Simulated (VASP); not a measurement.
# Settings for Bi₂Te₃: band structure

Bi₂Te₃, R-3m (no. 166), 5 atoms in the cell. LDA; PAW potentials Bi_d, Te (LDA set). VASP 6.6.1.

Wanted: band energies at the path's corners within 0.02 eV; smallest gap over path and mesh within 0.01 eV.

Route: KPOINTS_OPT.

Caution: the series after EDIFF ran at its loose choice, so their scatter is partly unfinished convergence.

Band energies at the path's corners: the two highest filled and two next bands alone, counted from the valence top.

POSCAR:
```
Bi2Te3
1.0
    2.1930000000      1.2661291403     10.1656666667
   -2.1930000000      1.2661291403     10.1656666667
    0.0000000000     -2.5322582807     10.1656666667
Bi Te
2 3
Direct
    0.6000000000      0.6000000000      0.6000000000
    0.4000000000      0.4000000000      0.4000000000
    0.7905000000      0.7905000000      0.7905000000
    0.2095000000      0.2095000000      0.2095000000
    0.0000000000      0.0000000000      0.0000000000
```

The series start from Plane-wave cutoff (eV): 280; k-point mesh: 5 × 5 × 5; Electronic threshold (eV): 1e-6; Precision mode (PREC): Accurate; Bands in all (NBANDS): 39. Each series keeps the choices made before it, and each single choice may use up half of a tolerance.

## Plane-wave cutoff (eV)

| Plane-wave cutoff (eV) | Band energies at the path's corners, largest deviation (eV) | Smallest gap over path and mesh (eV) | Time (s) |
|---|---|---|---|
| 200 | 0.004 | 0.204 | 181 |
| 240 | 0.001 | 0.200 | 363 |
| 280 | 0.001 | 0.200 | 399 |
| 320 | 0.001 | 0.200 | 534 |
| 390 | 0.000 | 0.201 | 825 |
| 490 (reference) | 0.000 | 0.201 | 1196 |

Chosen: 200, the loosest value from which every tighter one stays within half of the tolerance.

## k-point mesh

| k-point mesh | Band energies at the path's corners, largest deviation (eV) | Smallest gap over path and mesh (eV) | Time (s) |
|---|---|---|---|
| 2 × 2 × 2 | 0.039 | 0.170 | 178 |
| 3 × 3 × 3 | 0.021 | 0.220 | 174 |
| 4 × 4 × 4 | 0.009 | 0.207 | 211 |
| 5 × 5 × 5 | 0.006 | 0.204 | 181 |
| 6 × 6 × 6 | 0.002 | 0.201 | 222 |
| 7 × 7 × 7 (reference) | 0.000 | 0.199 | 249 |

Chosen: 5 × 5 × 5.

## Electronic threshold (eV)

| Electronic threshold (eV) | Band energies at the path's corners, largest deviation (eV) | Smallest gap over path and mesh (eV) |
|---|---|---|
| 0.001 | 0.001 | 0.204 |
| 0.0001 | 0.000 | 0.204 |
| 1e-5 | 0.000 | 0.204 |
| 1e-6 | 0.000 | 0.204 |
| 1e-7 (reference) | 0.000 | 0.204 |

Chosen: 0.001.

## Precision mode (PREC)

| Precision mode (PREC) | Band energies at the path's corners, largest deviation (eV) | Smallest gap over path and mesh (eV) | Time (s) |
|---|---|---|---|
| SingleN | 0.001 | 0.204 | 38 |
| Normal | 0.000 | 0.204 | 38 |
| Accurate (reference) | 0.000 | 0.204 | 78 |

Chosen: SingleN.

## Bands in all (NBANDS)

| Bands in all (NBANDS) | Band energies at the path's corners, largest deviation (eV) | Smallest gap over path and mesh (eV) | Time (s) |
|---|---|---|---|
| 26 | 0.029 | 0.206 | 29 |
| 27 | 0.001 | 0.205 | 25 |
| 28 | 0.002 | 0.202 | 25 |
| 30 | 0.000 | 0.203 | 26 |
| 39 | 0.001 | 0.204 | 38 |
| 49 (reference) | 0.000 | 0.203 | 43 |

Chosen: 27.

All of these runs have EDIFF = 0.001, as chosen above, so part of the differences may be unfinished self-consistency or another electronic state.

Also changed on the way: k points a path segment: from 12 to 5.

A joint check of all choices isn't shown.

## The input

INCAR:
```
  GGA = CA
  ISMEAR = 0
  SIGMA = 0.03
  LWAVE = F
  LCHARG = F
  NBANDS = 27
  PREC = SingleN
  LASPH = T
  LREAL = F
  ALGO = Normal
  EDIFF = 0.001
  NELM = 120
  GGA_COMPAT = F
  ENCUT = 200
  EFERMI = MIDGAP
  KPAR = 2
```

KPOINTS:
```
Automatic mesh
0
Gamma
  5 5 5
  0 0 0
```

KPOINTS_OPT:
```
path GLB1,BZGX,QFP1Z,LP
5
line-mode
reciprocal
 0.0000000000  0.0000000000  0.0000000000  G
 0.5000000000  0.0000000000  0.0000000000  L

 0.5000000000  0.0000000000  0.0000000000  L
 0.5000000000  0.1770083925 -0.1770083925  B1

 0.8229916075  0.5000000000  0.1770083925  B
 0.5000000000  0.5000000000  0.5000000000  Z

 0.5000000000  0.5000000000  0.5000000000  Z
 0.0000000000  0.0000000000  0.0000000000  G

 0.0000000000  0.0000000000  0.0000000000  G
 0.3385041962  0.0000000000 -0.3385041962  X

 0.6614958038  0.3385041962  0.0000000000  Q
 0.5000000000  0.5000000000  0.0000000000  F

 0.5000000000  0.5000000000  0.0000000000  F
 0.6614958038  0.6614958038  0.1770083925  P1

 0.6614958038  0.6614958038  0.1770083925  P1
 0.5000000000  0.5000000000  0.5000000000  Z

 0.5000000000  0.0000000000  0.0000000000  L
 0.8229916075  0.3385041962  0.3385041962  P
```

Commands:
```
cat potpaw_LDA.64/Bi_d/POTCAR potpaw_LDA.64/Te/POTCAR > POTCAR
mpirun -np 2 vasp_std > vasp.out
```

Limits: LDA gaps are mostly well below measured ones; spin-orbit coupling is off, though it shifts bands of the heavy elements by a tenth of an eV to more than one; 5 points a segment give these numbers, but are too few to draw the bands.

The chosen input took VASP 6.6.1 25 s on 2 cores (Intel Xeon Platinum 8259CL @ 2.50GHz (Skylake/Cascade Lake)), a shared host.

## An input that fails: too few bands

VASP's message: The number of bands is not sufficient to hold all electrons. I am sorry, but this calculation does not make sense. If you want to calculate only selected states, you need to set either EFERMI or EREF. EREF specifies around which energy states are supposed to be calculated. I found NBANDS = 23, NELECT = ….

Changes against the starting input:
```
- NBANDS = 39
- NELM = 120
+ NBANDS = 23
+ NELM = 67
```
